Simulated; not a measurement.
ReSe2 (P-1) from a database structure at its r2SCAN+rVV10 geometry, run at 3 levels of theory. Calculated for a static, non-magnetic cell.

The LDA input:
```yaml
crystal:
  lattice:
    - [6.6068173894, 0.0003701774, 0.0044215911]
    - [-3.2498700945, 5.8937511403, 0.0076162006]
    - [-1.7413820724, -1.2134217958, 6.4713248868]
  atoms:
    - { symbol: Re, position: [0.0646291369, 0.315703875, 0.4919262057] }
    - { symbol: Re, position: [0.9353708631, 0.684296125, 0.5080737943] }
    - { symbol: Re, position: [0.4872312464, 0.2914815166, 0.4971555508] }
    - { symbol: Re, position: [0.5127687536, 0.7085184834, 0.5028444492] }
    - { symbol: Se, position: [0.2492533895, 0.3825788244, 0.2101446963] }
    - { symbol: Se, position: [0.7507466105, 0.6174211756, 0.7898553037] }
    - { symbol: Se, position: [0.7222924385, 0.3401398928, 0.2431923949] }
    - { symbol: Se, position: [0.2777075615, 0.6598601072, 0.7568076051] }
    - { symbol: Se, position: [0.2254496232, 0.1089060564, 0.7204371016] }
    - { symbol: Se, position: [0.7745503768, 0.8910939436, 0.2795628984] }
    - { symbol: Se, position: [0.7538346891, 0.1355410308, 0.6938011747] }
    - { symbol: Se, position: [0.2461653109, 0.8644589692, 0.3061988253] }
kpoints:
  mp_grid: { grid: [6, 4, 4] }
  band_path:
    path:
      - [0.0, 0.0, 0.0]
      - [0.5, -0.5, 0.0]
      - [0.0, 0.0, -0.5]
      - [0.0, 0.5, 0.0]
      - [0.5, 0.0, -0.5]
      - [0.0, 0.5, -0.5]
      - [0.5, 0.0, 0.0]
      - [0.5, -0.5, -0.5]
      - [0.0, 0.2, -0.2]
    npoints: 1
hamiltonian:
  xc: lda
scf:
  occupations: { method: fixed }
  n_extra_bands: 7
output:
  forces: true
  stress: true
  eigenvalues: true
```

Main results, then, where recorded, the levels near the gap in eV from the Fermi energy (columns number the bands from 0), one row a point of the path (Γ, X, Y, Z, R, T, U, V, Γ–T (0.40)):
```
Crystal: 12 atoms, lattice volume = 252.118 Å³
Symmetry: 2 space group operations
Space group: P-1 (ITA 2)
```
```
Basis set: ecut = 420 eV, 4949 PW (Γ)
Bands: 101, of which v1, the nominal top of the filled ones, is band 94 counted from 1 (93 counted from 0)
k-points: 52 of 96
Free energy (F): -85501.631068 eV
Fermi energy:    11.727191 eV
--- Forces (eV/Å), atoms counted from 1 ---
  atom   1  Re    -0.01863      0.05891    -0.03762
  atom   2  Re      0.01863    -0.05891      0.03762
  atom   3  Re    -0.01070      0.02299    -0.01893
  atom   4  Re      0.01070    -0.02299      0.01893
  atom   5  Se      0.03193      0.03016      0.30343
  atom   6  Se    -0.03193    -0.03016    -0.30343
  atom   7  Se    -0.02542    -0.02505      0.29172
  atom   8  Se      0.02542      0.02505    -0.29172
  atom   9  Se    -0.02165    -0.01289    -0.31731
  atom  10  Se      0.02165      0.01289      0.31731
  atom  11  Se      0.01689      0.02798    -0.33142
  atom  12  Se    -0.01689    -0.02798      0.33142
--- Stress (GPa, compression-positive) ---
       -4.268029       0.092981      -0.050722
        0.092981      -3.848117      -0.020762
       -0.050722      -0.020762      -3.230523
  P = ⅓ Tr σ = -3.7822 GPa (-37.822 kbar)
```
```tsv
band_89	band_90	band_91	band_92	band_93	band_94	band_95	band_96
-0.923	-0.584	-0.278	-0.217	-0.085	1.243	1.786	1.933
-1.164	-0.856	-0.576	-0.483	-0.412	1.343	1.362	1.474
-0.659	-0.586	-0.498	-0.290	-0.036	1.087	1.768	1.787
-1.301	-1.129	-0.782	-0.449	-0.202	1.177	1.571	1.647
-1.229	-0.814	-0.752	-0.493	-0.480	1.137	1.639	1.760
-1.254	-0.967	-0.506	-0.423	-0.261	1.377	1.406	1.667
-1.211	-0.960	-0.954	-0.634	-0.534	1.366	1.398	1.481
-1.075	-0.833	-0.733	-0.671	-0.415	1.306	1.400	1.536
-1.040	-0.791	-0.520	-0.237	0.038	1.107	1.710	1.813
```

The LDA gap is indirect, 1.05 eV (Γ–T (0.40 of the way from Γ) to Y), below the direct gap of 1.07 eV at Γ–T (0.40 of the way from Γ). The lowest empty level at Γ–T (0.40 of the way from Γ) lies only 20 meV higher, so the place of the conduction bottom isn't settled.

Task: Another run on the same cell gave
```
Basis set: ecut = 500 eV, 6397 PW (Γ)
Bands: 101, of which v1, the nominal top of the filled ones, is band 94 counted from 1 (93 counted from 0)
k-points: 52 of 96
Free energy (F): -87353.813796 eV
Fermi energy:    11.777582 eV
--- Forces (eV/Å), atoms counted from 1 ---
  atom   1  Re    -0.00643    -0.00998    -0.00034
  atom   2  Re      0.00643      0.00998      0.00034
  atom   3  Re      0.00319    -0.01300      0.00181
  atom   4  Re    -0.00319      0.01300    -0.00181
  atom   5  Se    -0.00167    -0.00196      0.03921
  atom   6  Se      0.00167      0.00196    -0.03921
  atom   7  Se    -0.00021      0.00921      0.03528
  atom   8  Se      0.00021    -0.00921    -0.03528
  atom   9  Se      0.00118      0.01155    -0.02871
  atom  10  Se    -0.00118    -0.01155      0.02871
  atom  11  Se      0.00020      0.00280    -0.01988
  atom  12  Se    -0.00020    -0.00280      0.01988
--- Stress (GPa, compression-positive) ---
        1.350128      -0.001052       0.004442
       -0.001052       1.339321       0.005105
        0.004442       0.005104       1.191315
  P = ⅓ Tr σ = 1.2936 GPa (12.936 kbar)
```
```tsv
band_89	band_90	band_91	band_92	band_93	band_94	band_95	band_96
-0.957	-0.564	-0.286	-0.180	-0.094	1.386	1.962	2.092
-1.171	-0.866	-0.585	-0.487	-0.391	1.543	1.547	1.648
-0.662	-0.576	-0.476	-0.301	0.000	1.231	1.934	1.939
-1.347	-1.147	-0.782	-0.440	-0.202	1.374	1.812	1.823
-1.277	-0.830	-0.758	-0.516	-0.483	1.394	1.873	1.932
-1.274	-0.991	-0.491	-0.405	-0.253	1.569	1.586	1.847
-1.225	-0.956	-0.947	-0.642	-0.530	1.578	1.649	1.686
-1.047	-0.835	-0.738	-0.684	-0.415	1.480	1.700	1.774
-1.064	-0.792	-0.500	-0.234	0.035	1.296	1.877	1.981
```
Which level of theory gave it?

Result: It is r2SCAN, on 6×4×4; the blocks that differ from the first input, but for the band path:
```yaml
hamiltonian:
  xc: r2scan
```
The r2SCAN gap is indirect, 1.20 eV (Γ–T (0.40 of the way from Γ) to Y), below the direct gap of 1.23 eV at Y. The mean pressure at these positions is +1.29 GPa, compression counted positive.

PBE0. Against the first input these blocks differ (the band path and keys that only write files left aside):
```yaml
kpoints:
  mp_grid: { grid: [4, 4, 2] }
hamiltonian:
  xc: pbe0
```

```
Basis set: ecut = 420 eV, 4949 PW (Γ)
Bands: 101, of which v1, the nominal top of the filled ones, is band 94 counted from 1 (93 counted from 0)
k-points: 20 of 32
hybrid outer 1: dexx = +1.018e-1 eV, tail = 7.28e-4 eV
hybrid outer 2: dexx = +6.031e-5 eV, tail = 4.82e-7 eV, Δε = 3.70e-3 eV, ΔF = 1.61e-2 eV/Å
hybrid outer 3: dexx = +9.324e-9 eV, tail = 1.64e-8 eV, Δε = 1.64e-4 eV, ΔF = 2.89e-4 eV/Å
Free energy (F): -87235.468478 eV
Fermi energy:    11.181156 eV
--- Forces (eV/Å), atoms counted from 1 ---
  atom   1  Re      0.01702      0.11532    -0.02210
  atom   2  Re    -0.01702    -0.11532      0.02210
  atom   3  Re    -0.05969      0.08495      0.00186
  atom   4  Re      0.05969    -0.08495    -0.00186
  atom   5  Se      0.03733      0.03451      0.42393
  atom   6  Se    -0.03733    -0.03451    -0.42393
  atom   7  Se    -0.04221      0.06239      0.37073
  atom   8  Se      0.04221    -0.06239    -0.37073
  atom   9  Se      0.00839      0.00482    -0.31907
  atom  10  Se    -0.00839    -0.00482      0.31907
  atom  11  Se      0.02228      0.04507    -0.27217
  atom  12  Se    -0.02228    -0.04507      0.27217
--- Stress (GPa, compression-positive) ---
       -1.452203      -0.040674       0.073060
       -0.040674      -1.428713      -0.189873
        0.073060      -0.189873      -0.907308
  P = ⅓ Tr σ = -1.2627 GPa (-12.627 kbar)
```
```tsv
band_89	band_90	band_91	band_92	band_93	band_94	band_95	band_96
-0.998	-0.594	-0.288	-0.211	-0.063	2.507	3.186	3.357
-1.284	-0.963	-0.580	-0.527	-0.453	2.713	2.725	2.830
-0.704	-0.605	-0.505	-0.309	0.000	2.350	3.156	3.180
-1.457	-1.205	-0.808	-0.526	-0.214	2.537	3.013	3.028
-1.329	-0.888	-0.815	-0.549	-0.534	2.588	3.080	3.160
-1.362	-1.046	-0.547	-0.433	-0.269	2.716	2.784	3.060
-1.278	-1.053	-1.028	-0.668	-0.614	2.747	2.893	2.898
-1.127	-0.929	-0.818	-0.758	-0.447	2.646	2.906	2.980
-1.108	-0.831	-0.549	-0.241	0.067	2.393	3.099	3.219
```

With PBE0 the valence top lies at Γ–T (0.40 of the way from Γ) and the conduction bottom at Y, 2.28 eV higher; the smallest vertical gap, at Γ–T (0.40 of the way from Γ), is 2.33 eV. The mean pressure at these positions is -1.3 GPa, compression counted positive. The stress of a hybrid is loosely converged here.

The hybrids run on coarser meshes, which limits their stresses and small splittings of levels.

Totals of different functionals can't be compared.

Spin-orbit coupling is left out, which matters wherever the heavy atoms make up the band edges.

Time and hardware: 6 timed runs behind this (inputs of 12 atoms) needed 30 s to 8.9 min of wall time each (median 91 s), on 4 threads of Arm Neoverse V1. Of these: LDA single point, 30 s; PBE band structure, 38 s; r2SCAN single point, 70 s; r2SCAN+rVV10 relaxation, 4.7 min; PBE0 single point, 8.9 min. Launch command: `dft run input.yaml --threads 4 --pin off --max-ram 7372MiB --backend cpu --events-out ev --progress --plain --runs-dir out`. Each time covers all that its run computed. The hosts were shared, so the times are rough. The program was a development build.
